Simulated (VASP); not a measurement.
Crystal: NaIn.

```
In Na
1.0
     0.00000    3.70755    3.70755
     3.70755    0.00000    3.70755
     3.70755    3.70755    0.00000
In Na
2 2
Cartesian
  0.0000 0.0000 0.0000
  1.8538 1.8538 1.8538
  3.7076 3.7076 3.7076
  5.5613 5.5613 5.5613
```

* Program: VASP 6.6.1
* Task: relaxation of cell and atoms
* Functional: r2SCAN
* Potentials or basis: VASP PAW PBE potentials, release 64 (In_d, Na_pv)
* Cutoff: 600 eV
* k mesh: 8 × 8 × 8
* Occupations: fermi-dirac, width 0.1 eV
* Spin: no spin polarisation

At the start: pressure -1.1 GPa; volume 25.48 Å³/atom.

Q: Where does the relaxation end?

A: Over 5 steps the energy falls by 3.5 meV/atom and the volume is 24.52 Å³/atom (-3.8 %); space group Fd-3m (No. 227, to 0.05 Å).

The path:
```csv
step,energy change (eV),largest force (eV/Å),pressure (GPa),volume (Å³)
1,0.0000,0.0000,-1.06,101.93
2,-0.0121,0.0000,-0.40,99.46
3,-0.0138,0.0000,-0.15,98.56
4,-0.0126,0.0000,0.44,96.80
5,-0.0141,0.0000,0.03,98.10
```

Final structure:
```
In Na
1.0
     0.00000    3.66052    3.66052
     3.66052    0.00000    3.66052
     3.66052    3.66052    0.00000
In Na
2 2
Cartesian
  0.0000 0.0000 0.0000
  1.8303 1.8303 1.8303
  3.6605 3.6605 3.6605
  5.4908 5.4908 5.4908
```

Caveat: the PAW data sets were made with another functional, which shifts forces and pressure a little.

Time and hardware: the r2SCAN cell relaxation behind this (4 atoms in its input) needed 28 min on one MPI rank of Intel Xeon Platinum 8559C (Emerald Rapids). Command: `mpirun -np 1 vasp_std > vasp.out`. The host was shared with other jobs, which can slow a run.
